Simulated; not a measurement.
Crystal: YbAs.

```
Yb As
1.0
     0.00000    2.84900    2.84900
     2.84900    0.00000    2.84900
     2.84900    2.84900    0.00000
Yb As
1 1
Direct
  0.00000 0.00000 0.00000
  0.50000 0.50000 0.50000
```

Base run:

```yaml
Program: an electronic-structure code
Functional: RPBE
Potentials_or_basis: all-electron LAPW, scalar-relativistic
Cutoff: 270 eV (chosen from the basis error)
Basis_error_allowed: 0.001 eV/atom
k_mesh: 8 × 8 × 8
Occupations: fermi-dirac, width 0.05 eV
Spin: collinear spin, ferromagnetic start
Starting_moments: "[1.0, 0.0] μB"
```

Its results: pressure 6.1 GPa; net moment 0.00 μB per cell.

Problem. The run is repeated on the same cell with these changes: functional from RPBE to PBEsol. What comes out?

Solution. Pressure 0.0 GPa; net moment 0.00 μB per cell.

PBEsol binds more tightly than RPBE, so the same cell stands under less pressure.

Caveats: an open f shell can end in a state above the lowest; the starting moments weren't kept.

Wall-clock times with 2 atoms in the input: PBEsol band structure, 33 s on 2 threads of Arm Neoverse V2; RPBE band structure, 44 s on 2 threads of Arm Neoverse V1. This isn't a like-for-like benchmark. The hosts were shared with other jobs. The program was a development build.
